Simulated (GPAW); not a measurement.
A run of GPAW 26.7.0 is set up as follows.

The input run.py:

```python
from ase import Atoms
from ase.calculators.mixing import SumCalculator
from ase.eos import EquationOfState
from ase.io import Trajectory
from ase.units import GPa
from dftd4.ase import DFTD4
from gpaw import GPAW, PW

atoms = Atoms(['Hg', 'S'],
              cell=[[0.0, 2.92585, 2.92585],
                    [2.92585, 0.0, 2.92585],
                    [2.92585, 2.92585, 0.0]],
              scaled_positions=[[0.0, 0.0, 0.0],
                                [0.75, 0.75, 0.75]],
              pbc=True)

traj = Trajectory('eos.traj', 'w')
volumes, energies = [], []
for x in [0.94, 0.96, 0.98, 1.0, 1.02, 1.04, 1.06]:
    a = atoms.copy()
    a.set_cell(atoms.cell * x**(1 / 3), scale_atoms=True)
    calc = GPAW(mode=PW(600),
                xc='RPBE',
                kpts={'size': (6, 6, 6), 'gamma': True},
                occupations={'name': 'fermi-dirac', 'width': 0.05},
                nbands=18,
                convergence={'density': 1e-05, 'energy': 1e-05},
                maxiter=150,
                txt=f'eos-{x:.2f}.txt')
    a.calc = SumCalculator([calc, DFTD4(method='rpbe')])
    energies.append(a.get_potential_energy())
    volumes.append(a.get_volume())
    p = -a.get_stress()[:3].mean() / GPa
    calc.write(f'eos-{x:.2f}.gpw')
    traj.write(a)
    print(f'{x:.2f} {volumes[-1]:10.4f} A^3 {energies[-1]:14.6f} eV {p:9.3f} GPa', flush=True)

v0, e0, B = EquationOfState(volumes, energies, eos='birchmurnaghan').fit()
print(f'V0 = {v0:.4f} A^3, E0 = {e0:.6f} eV, B0 = {B / GPa:.2f} GPa')
```

Potentials or basis: the program's PAW data sets (release 1.2.1) made for this functional, pw.

Launch:

```bash
$ OMP_NUM_THREADS=1 python run.py
```

(1) Estimate the equilibrium volume.

(2) Estimate the pressure derivative of the bulk modulus.

(3) What does it give for the bulk modulus?

Results:

(1) 26.17 Å³/atom.

(2) 5.0.

(3) 54 GPa.

Cost: the RPBE+D4 equation of state behind this (2 atoms in its input) took 29 s (wall time) on one thread of AMD EPYC 9R45 (Zen 5). The host was shared with other jobs, which can slow a run.
